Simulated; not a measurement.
TiSi under changes of volume

One of the cells (14.684 Å³/atom); the others are scaled copies at fixed shape and fractional positions:

```
CELL_PARAMETERS angstrom
3.79895 0.00000 0.00000
0.00000 1.80670 2.13948
0.00000 -1.80670 2.13948
ATOMIC_POSITIONS crystal
Ti 0.00000 0.04484 0.04484
Si 0.50000 0.55666 0.55666
```

The cell comes from a database or a generator and needn't be the stable form of this composition.

```yaml
Program: an electronic-structure code
Functional: HSE06
Potentials_or_basis: built-in PAW
Cutoff: "420 eV (not typed: the program's choice for these potentials)"
k_mesh: 4 × 6 × 6
Occupations: fermi-dirac, width 0.05 eV
Spin: no spin polarisation
```

```tsv
volume (Å³/atom)	energy over the lowest point (meV/atom)	pressure (GPa)	largest force (eV/Å)
13.803	13.67	7.2	0.057
14.097	3.73	3.7	0.049
14.391	0.00	0.4	0.042
14.684	1.86	-2.5	0.036
14.978	8.78	-5.1	0.030
15.272	20.24	-7.4	0.024
15.566	?	?	?
```

What does the run at 15.566 Å³/atom give?

Energy over the lowest point 35.84 meV/atom; pressure -9.6 GPa; largest force 0.019 eV/Å.

Worked out: A Birch-Murnaghan fit of order 3 (a polynomial in V^(-2/3)) to the other rows has its minimum at 14.43 Å³/atom with B0 = V·E''(V) = 147 GPa and B' = 4.1 at fixed shape and positions, which overstates the stiffness. It gives 35.82 meV/atom at 15.566 Å³/atom, against the run's 35.84, and -dE/dV = -9.5 GPa, against -9.6.

Energies are extrapolated to zero smearing.

Caveats: all runs use coarse meshes; the PAW data sets come from PBE, with cores solved anew for the run's functional, which leaves a small shift of forces and pressure; the thresholds are loose for stress.

Timing: 7 timed runs behind this (HSE06 single point; inputs of 2 atoms) took 14 to 24 s of wall time each (median 17 s), on one NVIDIA H100 GPU, with 2 threads of AMD EPYC 7R13 (Zen 3). The hosts were shared with other jobs. The program was a development build.
